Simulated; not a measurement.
# IrO2: stress in a strained cell, part 2 of 2

IrO2 is deformed so: equal xx and yy strain of +2 %. What stress and forces result, by LAPW, PAW and all-electron datasets made for the crystal?

DFT PBEsol; a database cell (COD). «Crystal datasets» are all-electron PAW datasets made for this crystal. The steps go on from the part before.

**5. Datasets made for this crystal**

The input, input.yaml:

```yaml
crystal:
  lattice:
    - [4.58898, 0.0, 0.0]
    - [0.0, 4.58898, 0.0]
    - [0.0, 0.0, 3.146]
  atoms:
    - { symbol: Ir, position: [0.0, 0.0, 0.0] }
    - { symbol: Ir, position: [0.5, 0.5, 0.5] }
    - { symbol: O, position: [0.311, 0.311, 0.0] }
    - { symbol: O, position: [0.189, 0.811, 0.5] }
    - { symbol: O, position: [0.689, 0.689, 0.0] }
    - { symbol: O, position: [0.811, 0.189, 0.5] }
kpoints:
  mp_grid: { grid: [8, 8, 11] }
scf:
  occupations: { method: fermi_dirac, width: 0.05 }
hamiltonian:
  xc: pbesol
  pseudopotentials: { kind: all_electron, datasets: crystal }
output:
  forces: true
  stress: true
  eigenvalues: true
  efg: { contact_densities: true }
```

Started as:

```console
$ dft run input.yaml --threads 2 --pin off --max-ram 8192MiB --backend cpu --events-out ev --progress --plain --runs-dir out
```

The log of the run:

```text
hamiltonian.pseudopotentials.datasets: crystal makes datasets for this crystal and solves the spheres of its atoms anew in each pass: cutoff 460.0 eV, the density's 1840.0 eV; for an error of 0.50 meV an atom under PBE, 3.0 meV for the cell; an energy difference from a run of another recipe may be off by several times the error for the cell, under r2SCAN by more, where some 0.1 meV an atom stays at smaller errors; O in spheres of 0.900 Å, 6 of its electrons in bands; Ir in spheres of 1.090 Å, 17 of its electrons in bands, 14 on its site; only band paths and densities of states list, in semicore columns, the levels of the semicore shells that are solved separately: 4f of Ir
band count auto-derived: 37 (N_el = 58.0; filled up to band 29; 35 by the electrons, moments and atoms)
Ir: output.efg is read without spin–orbit coupling, which moves field gradients at and beside such atoms by some per cent and up to a factor of two; PAW files take it under magnetization.noncollinear and magnetization.spin_orbit
Engine: dft
Pseudopotentials: kind: all_electron
Pseudopotential: Ir, paw, valence charge 31, recommended cutoff 460 eV (normal), Koelling and Harmon's equation, gaussian nucleus
Pseudopotential: O, paw, valence charge 6, recommended cutoff 460 eV (normal), Koelling and Harmon's equation, gaussian nucleus
Functional definition: PBEsol
  exchange = pbesol_x
  correlation = pbesol_c
Crystal: 6 atoms, lattice volume = 66.251 Å³
Basis set: ecut = 460 eV, 1495 PW (Γ), exchange–correlation on 72×72×48 points (8 copies of the dense FFT grid, shifted against one another)
Bands: 37, of which v1, the nominal top of the filled ones, is band 29 counted from 1 (28 counted from 0)
Symmetry: 16 space group operations
Space group: P42/mnm (ITA 136), of the structure as read, at distance tolerance 4.0e-5 Å
k-points: 90 of 704
Non-local potential: Ir, projectors of the file, l = 0: 2, l = 1: 2, l = 2: 1
Non-local potential: O, projectors of the file, l = 0: 1, l = 1: 2
PAW form: soft (Blöchl's): semilocal exchange-correlation on the pseudo side does not see the compensation charge
PAW one-centre angular grid: Ir, 590 points (default); XC on its mesh's 1739 points in the sphere
PAW one-centre angular grid: O, 110 points (default); XC on its mesh's 1909 points in the sphere
Initial density: superposition of atomic densities (neutral atoms: chi_scale 0, normalization atom)
Initial wavefunctions: pseudopotential atomic-orbital guess
Functional: x = pbesol(κ = 0.804, μ = 0.12345679012345678), c = pbesol(β = 0.046)
iter 1 solved again at ethr=5.42e-2 eV; its pass at ethr=1.00e-1 eV (dr2=3.14e1 eV) is discarded
SCF iter   1: F=—  HF=-977948.546764 eV  |F-HF|=—  |Δ(HF+E_count)|=         —  Δρ=2.18e-1  dr2=3.07e1  ethr=5.42e-2  ⟨swp⟩=2.0  Hψ=16677  notcnv=0
preconditioner: auto → Kerker (q_TF=auto, 2.668 Å⁻¹)  [metal: Δε(μ)=0.002 eV  Ē_g=13.239 eV  σ=0.050 eV  W_gap=0.01  n_scr=18 (ndim 8)  ℏωp=29.6 eV  f_vac=0.005  D(μ)=3.92/eV (n_scr^D=38)]
iter 2 solved again at ethr=2.45e-3 eV; its pass at ethr=5.29e-2 eV (dr2=1.42e0 eV) is discarded
SCF iter   2: F=—  HF=-977941.856899 eV  |F-HF|=—  |Δ(HF+E_count)|=    6.69e0  Δρ=6.40e-2  dr2=1.36e0  ethr=2.45e-3  ⟨swp⟩=3.6  Hψ=13852  notcnv=0  defer=15
SCF iter   3: F=—  HF=-977941.532517 eV  |F-HF|=—  |Δ(HF+E_count)|=   3.24e-1  Δρ=3.33e-2  dr2=2.40e-1  ethr=2.34e-3  ⟨swp⟩=3.3  Hψ=6914  notcnv=0  defer=7
SCF iter   4: F=—  HF=-977941.546362 eV  |F-HF|=—  |Δ(HF+E_count)|=   1.38e-2  Δρ=1.09e-2  dr2=3.02e-2  ethr=4.14e-4  ⟨swp⟩=4.2  Hψ=7457  notcnv=0  defer=12
SCF iter   5: F=—  HF=-977941.543996 eV  |F-HF|=—  |Δ(HF+E_count)|=   2.37e-3  Δρ=2.39e-3  dr2=5.01e-3  ethr=5.20e-5  ⟨swp⟩=3.4  Hψ=8452  notcnv=0  defer=7
SCF iter   6: F=—  HF=-977941.546130 eV  |F-HF|=—  |Δ(HF+E_count)|=   2.13e-3  Δρ=7.15e-4  dr2=3.32e-4  ethr=8.63e-6  ⟨swp⟩=2.5  Hψ=6088  notcnv=0  defer=1
SCF iter   7: F=—  HF=-977941.546157 eV  |F-HF|=—  |Δ(HF+E_count)|=   2.78e-5  Δρ=2.98e-4  dr2=8.34e-5  ethr=5.72e-7  ⟨swp⟩=2.9  Hψ=7457  notcnv=0  defer=1
SCF iter   8: F=—  HF=-977941.546184 eV  |F-HF|=—  |Δ(HF+E_count)|=   2.64e-5  Δρ=8.76e-5  dr2=7.95e-6  ethr=1.44e-7  ⟨swp⟩=2.3  Hψ=6046  notcnv=0
SCF iter   9: F=—  HF=-977941.546188 eV  |F-HF|=—  |Δ(HF+E_count)|=   3.84e-6  Δρ=2.82e-5  dr2=6.04e-7  ethr=1.37e-8  ⟨swp⟩=3.0  Hψ=7176  notcnv=0
SCF iter  10: F=-977941.546188 eV  HF=-977941.546188 eV  |F-HF|=1.36e-8  |Δ(HF+E_count)|=   6.21e-7  Δρ=8.62e-6  dr2=3.09e-8  ethr=1.04e-9  ⟨swp⟩=3.0  Hψ=7186  notcnv=0
SCF 1 converged in 10 iterations: F = -977941.546198 eV  dr2 = 3.09e-8
  Residual-converged pass: ⟨swp⟩=3.6  Hψ=7494  notcnv=0  max |occ|·‖R‖ = 6.7e-6 eV (tolerance 6.7e-6 eV)  dr2=3.11e-8  dr2_onsite=1.92e-8  max |Δocc| = 2.6e-10
SCF converged after 10 iterations
Free energy (F): -977941.546198 eV
Harris-Foulkes:  -977941.546198 eV  (|F-HF|=1.36e-8)
Internal energy: -977941.521325 eV  (E = F + TS)
E sigma→0 (E₀):  -977941.533761 eV
Entropy (-TS):   -0.024873 eV (-4.145 meV/atom)
Past the cutoff: the bands carry plane waves up to 1.75 times it, of which those up to 1.5 times it add -0.000269 eV an atom, each by itself; the spheres take 0.000164 eV an atom off the energy for waves past 1.75 times it
By the cutoff:   a pressure is off by up to 0.007 GPa (1.2 times the spheres' own share and the shells' term, over an atom's volume, and 0.004 GPa: a bound that held against runs at twice the plane waves)
Past the cutoffs: a stress includes 0.0041 GPa for waves and charges beyond them, in addition to the slope of what the spheres take
In the spheres:  the bands' charges fall short by 2.5e-7 e at most (sound up to 1e-3), those of shells solved beside the bands by 2.6e-8 e (sound up to 5e-4)
Fermi energy:    16.284554 eV
--- Per-component energies (eV) ---
  The terms above E_closure are by the made datasets' own strengths, without shells solved beside the bands.
--- Forces (eV/Å), atoms counted from 1 ---
  atom   1  Ir     0.00000000    -0.00000000     0.00000000
  atom   2  Ir     0.00000000     0.00000000     0.00000000
  atom   3  O     -0.44056082    -0.44056082     0.00000000
  atom   4  O      0.44056082    -0.44056082     0.00000000
  atom   5  O      0.44056082     0.44056082     0.00000000
  atom   6  O     -0.44056082     0.44056082     0.00000000
  max |Σ_I F_I| component: 2.22e-16 eV/Å
--- Stress (GPa, compression-positive) ---
      -14.082993       0.000000       0.000000
        0.000000     -14.082993       0.000000
        0.000000       0.000000      -4.699778
  P = ⅓ Tr σ = -10.9553 GPa (-109.553 kbar)
  It holds what live shells' own plane waves past their cutoff add
--- PAW observables at the nuclei: V_zz in 10²¹ V/m², potentials from the cell's mean, atoms counted from 1 ---
  atom   1  Ir V_zz =   -17.206581   η = 0.6871   by run symmetry: allowed
            electrostatic potential = -15779.174410 V   contact ρ = 11145633.169236 e/Å³
  atom   2  Ir V_zz =   -17.206581   η = 0.6871   by run symmetry: allowed
            electrostatic potential = -15779.174410 V   contact ρ = 11145633.169236 e/Å³
  atom   3  O  V_zz =    -9.650809   η = 0.2583   by run symmetry: allowed
            electrostatic potential = -627.497358 V   contact ρ = 2143.895904 e/Å³
  atom   4  O  V_zz =    -9.650809   η = 0.2583   by run symmetry: allowed
            electrostatic potential = -627.497358 V   contact ρ = 2143.895904 e/Å³
  atom   5  O  V_zz =    -9.650809   η = 0.2583   by run symmetry: allowed
            electrostatic potential = -627.497358 V   contact ρ = 2143.895904 e/Å³
  atom   6  O  V_zz =    -9.650809   η = 0.2583   by run symmetry: allowed
            electrostatic potential = -627.497358 V   contact ρ = 2143.895904 e/Å³
--- Band table (eV; the first three rows and the last of 90) ---
  k-point 0: bands = ["-77.0587", "-77.0575", "-33.9750", "-33.9750", "-33.9084", "-33.8963", "-33.7620", "-33.7620", "-4.6468", "-3.5007", "-2.4377", "-2.4377", "6.6572", "6.9400", "8.4044", "8.4044", "8.6853", "11.3311", "11.4088", "11.4088", "12.7386", "13.4050", "13.4050", "13.7256", "13.7422", "13.9646", "13.9646", "14.1481", "14.3516", "16.7765", "17.4517", "20.0145", "20.4729"]
  k-point 1: bands = ["-77.0585", "-77.0573", "-33.9743", "-33.9743", "-33.9174", "-33.9058", "-33.7608", "-33.7608", "-4.5641", "-3.4502", "-2.4866", "-2.4866", "6.7743", "7.0290", "8.4640", "8.4640", "8.7720", "10.9783", "11.4834", "11.4834", "12.1959", "12.8780", "12.8780", "13.7887", "14.1009", "14.1932", "14.2477", "14.4959", "14.4959", "16.9866", "17.3629", "20.2078", "20.2336"]
  k-point 2: bands = ["-77.0578", "-77.0568", "-33.9724", "-33.9724", "-33.9414", "-33.9314", "-33.7575", "-33.7575", "-4.3316", "-3.3198", "-2.6151", "-2.6151", "7.1116", "7.2764", "8.6336", "8.6336", "9.0296", "10.2145", "11.2897", "11.6420", "11.6420", "12.2280", "12.2280", "13.7348", "13.9883", "14.3664", "14.5298", "15.1855", "15.1855", "17.1074", "17.4927", "19.7261", "19.7261"]
  k-point 89: bands = ["-77.0553", "-77.0553", "-34.0156", "-34.0156", "-33.9666", "-33.9666", "-33.7470", "-33.7470", "-3.0958", "-3.0958", "-3.0909", "-3.0909", "8.2062", "8.2062", "8.6495", "8.6495", "9.0347", "9.0347", "10.6311", "10.6311", "12.1575", "12.1575", "12.9324", "12.9324", "14.6159", "14.6159", "14.9875", "14.9875", "15.8787", "15.8787", "18.6957", "18.6957", "19.0791"]
```

Wall time 95 s (2 threads of Intel Xeon Platinum 8488C (Sapphire Rapids), shared host); peak memory 3.2 GiB.

In short: pressure -10.96 GPa; no gap; largest force 0.623 eV/Å; Vzz Ir1 -17.21 (η = 0.69), O3 -9.65 (η = 0.26) (10²¹ V/m²).

**6. Stress and forces compared**

Stress (GPa, compression positive):

| method | xx | yy | zz | yz | xz | xy |
| --- | --- | --- | --- | --- | --- | --- |
| LAPW | -14.08 | -14.08 | -4.70 | 0.00 | 0.00 | 0.00 |
| PAW | -14.14 | -14.14 | -4.83 | 0.00 | 0.00 | 0.00 |
| crystal datasets | -14.08 | -14.08 | -4.70 | 0.00 | 0.00 | 0.00 |

Forces (eV/Å):

| atom | LAPW x | LAPW y | LAPW z | PAW x | PAW y | PAW z | crystal datasets x | crystal datasets y | crystal datasets z |
| --- | --- | --- | --- | --- | --- | --- | --- | --- | --- |
| Ir1 | 0.000 | 0.000 | 0.000 | 0.000 | 0.000 | 0.000 | 0.000 | 0.000 | 0.000 |
| Ir2 | 0.000 | 0.000 | 0.000 | 0.000 | 0.000 | 0.000 | 0.000 | 0.000 | 0.000 |
| O3 | -0.441 | -0.441 | 0.000 | -0.437 | -0.437 | 0.000 | -0.441 | -0.441 | 0.000 |
| O4 | 0.441 | -0.441 | 0.000 | 0.437 | -0.437 | 0.000 | 0.441 | -0.441 | 0.000 |
| O5 | 0.441 | 0.441 | 0.000 | 0.437 | 0.437 | 0.000 | 0.441 | 0.441 | 0.000 |
| O6 | -0.441 | 0.441 | 0.000 | -0.437 | 0.437 | 0.000 | -0.441 | 0.441 | 0.000 |

```
          method  pressure (GPa)  largest force (eV/Å)  Vzz Ir1 (10²¹ V/m²)  Vzz O3 (10²¹ V/m²)  SCF cycles, all passes
            LAPW          -10.95                 0.623                    –                   –                       9
             PAW          -11.04                 0.618               -17.34               -9.86                       7
crystal datasets          -10.96                 0.623               -17.21               -9.65                      10
```

**7. Results**

What follows sums up all 2 parts.

| quantity | value |
| --- | --- |
| pressure | LAPW -10.95, PAW -11.04, crystal datasets -10.96 GPa |
| largest shear or deviatoric stress (LAPW) | 6.26 GPa |

What this shows: The largest part of the stress beyond the pressure is 6.26 GPa in size, in the zz component; the atoms are carried along and not relaxed. No run of the undeformed cell stands beside it, so the pressure holds what the given cell had before the change. Crystal datasets: stress within 0.01 GPa of LAPW, forces within 1 meV/Å. Spin-orbit coupling is left out, though the cell holds Ir; in elements this heavy it can shift bands and gaps by tenths of an eV.
